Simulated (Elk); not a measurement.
The cell is COD entry 1537959, as deposited and not checked against the literature; nothing was relaxed.

A run on LaN: DFT, PBE, all-electron APW+lo, Dirac cores, scalar-relativistic bands (Elk 11.2.3 with local patches). The input:

```
tasks
  0
  110
  115

xctype
  20

rgkmax
  8.0

gmaxvr
  16.0

lmaxapw
  10

lmaxo
  7

lmaxi
  1

nrmtscf
  2.0

nempty
  8

epspot
  1e-06

epsengy
  1e-05

maxscl
  120

hmaxvr
  6.0

lradstp
  4

swidth
  0.0005

tforce
  .true.

sppath
  './'

avec
  0.00000000000 4.99832559964 4.99832559964
  4.99832559964 0.00000000000 4.99832559964
  4.99832559964 4.99832559964 0.00000000000

atoms
  2
  'La.in'
  1
  0.000000000000 0.000000000000 0.000000000000   0.000 0.000 0.000
  'N.in'
  1
  0.500000000000 0.500000000000 0.500000000000   0.000 0.000 0.000

ngridk
  8 8 8
```

Sphere radii set in the species files: N 1.80, La 2.80 bohr.

Total energy and RMS change of the potential by loop (first and last loops):

```tsv
loop	E (Ha)	RMS ΔV (Ha)
1	-8553.014484	–
2	-8553.061089	1.38e+00
3	-8557.078850	1.37e+00
4	-8556.290143	7.74e-01
5	-8554.228959	2.82e-01
11	-8552.512464	7.76e-04
12	-8552.512830	3.78e-04
13	-8552.511092	3.26e-05
14	-8552.510809	9.26e-06
15	-8552.510741	3.02e-06
16	-8552.510760	8.54e-07
17	-8552.510764	4.96e-07
18	-8552.510758	–
```

Messages:

```
Error(writeefg): lmaxi too small for calculating the EFG : 1
 Run the ground-state calculation again with lmaxi >= 2
```

Q: Can this result be used?

A: In part. The ground state converged and stands; the field-gradient step (task 115) then stopped, since the gradient needs l = 2 in the inner part of the spheres and lmaxi = 1 leaves it out. lmaxi of 2 or more cures it.

Time and hardware: the Elk run behind this (2 atoms in its input) lasted 21 s of wall time on one thread (processor not recorded).
